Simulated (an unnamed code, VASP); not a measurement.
# CuO in VASP and in the unnamed code

```
CELL_PARAMETERS angstrom
4.16094 0.00000 0.00000
0.00000 4.16094 0.00000
0.00000 0.00000 3.88764
ATOMIC_POSITIONS crystal
Cu 0.50000 0.00000 0.50000
Cu 0.00000 0.50000 0.50000
Cu 0.00000 0.00000 0.00000
O 0.00000 0.00000 0.50000
O 0.50000 0.00000 0.00000
O 0.00000 0.50000 0.00000
```

Measurements of this composition are mostly on another form, of space group No. 15.

Alike in both runs: functional PBEsol; k mesh 7 × 7 × 7; occupations fermi-dirac, width 0.05 eV; no spin polarisation.

|  | VASP | unnamed code |
| --- | --- | --- |
| version | VASP 6.6.1 | unnamed code |
| potentials or method | VASP PAW PBE potentials, release 64 (Cu, O) | unnamed-code PAW |
| plane-wave cutoff (eV) | 520 | 420 |
| valence electrons in the cell | 51 | 75 |
| task | single point | band structure |

```tsv
	VASP	unnamed code	unnamed code less VASP
gap on the k mesh at the Fermi level (eV)	none	none	-
pressure (GPa)	-4.9	-5.5	-0.59
largest component of the traceless stress (GPa)	2.15	2.66	+0.509
```

A gap of «none» marks a metal or a gap that the smearing closes. The two sets of potentials don't hold the same shells in valence.

Caveats: an odd number of electrons without spin polarisation forces a metal; a magnetic or distorted state may lie lower; the run has no spin polarisation; semilocal functionals often make such compounds metallic where correlation or magnetic order opens a gap, which also shifts bond lengths; the PAW data sets were made with another functional, which shifts forces and pressure a little (VASP); the pressure holds a Pulay correction of +0.7 GPa for the finite cutoff (unnamed code); the PAW data sets come from PBE, with cores solved anew for the run's functional, which leaves a small shift of forces and pressure (unnamed code).

Run times:

|  | VASP | unnamed code |
| --- | --- | --- |
| wall time | not given | 30 s |
| run on | 1 core | 1 thread |
| processor | Intel Xeon Platinum 8259CL (Skylake/Cascade Lake) | Intel Xeon at 2.3 GHz |
| launch command | `mpirun -np 1 vasp_std > vasp.out` | `dft run input.yaml --threads 1 --pin off --max-ram 3584MiB --backend cpu --events-out ev --progress --plain --runs-dir out` |

Each run was timed once on a host shared with other jobs, which can slow it. A time includes anything else that the run computed. The unnamed code was a development build.
